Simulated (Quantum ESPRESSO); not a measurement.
YbS:

```
Yb S
1.0
     0.00000    2.83850    2.83850
     2.83850    0.00000    2.83850
     2.83850    2.83850    0.00000
Yb S
1 1
Direct
  0.50000 0.50000 0.50000
  0.00000 0.00000 0.00000
```

```yaml
Program: Quantum ESPRESSO 7.5
Task: single point
Functional: PBEsol
Potentials_or_basis: SSSP 1.3 efficiency PBE
Cutoff: 748 eV
Density_cutoff: 5987 eV
k_mesh: 8 × 8 × 8
Occupations: fermi-dirac, width 0.05 eV
Spin: collinear spin, ferromagnetic start
Starting_moments: "[1.0, 0.0] μB"
```

On this cell: pressure -7.2 GPa; largest force zero by symmetry; net moment 0.00 μB per cell; band gap on the k mesh none (metal or under the smearing width).

The same run follows on a disturbed copy (atoms moved at random, drawn with an rms of 0.05 Å):

```
Yb S
1.0
     0.00000    2.83850    2.83850
     2.83850    0.00000    2.83850
     2.83850    2.83850    0.00000
Yb S
1 1
Direct
  0.50262 0.50405 0.49164
  0.01442 0.99227 0.99417
```

Problem. What does the disturbed cell give?

Solution. The energy (extrapolated to zero smearing) moves by +2.0 meV/atom; pressure -7.1 GPa; largest force 0.167 eV/Å; net moment 0.00 μB per cell; band gap on the k mesh none (metal or under the smearing width).

Forces on the atoms (eV/Å):
```
Yb  -0.090  0.140  0.000
S    0.090 -0.140  0.000
```

Stress tensor (GPa, compression positive):
```
-7.15  0.01  0.00
 0.01 -7.08  0.00
 0.00  0.00 -7.21
```

Caveats: the potentials were made for another functional, which shifts forces and pressure; spin-orbit coupling is left out, which moves the levels of the heavy elements; without U or exact exchange the f levels are misplaced, which can close gaps and shift moments and volumes.

Of two timed runs behind this (PBEsol single point; inputs of 2 atoms), the shorter took 99 s of wall time and the longer 6 min, on 2 MPI ranks of Arm Neoverse V2. Launch command of the longer: `OMP_NUM_THREADS=1 mpirun -n 2 pw.x -nk 2 -in pw.in > pw.out`. The hosts were shared with other jobs, which can slow a run.
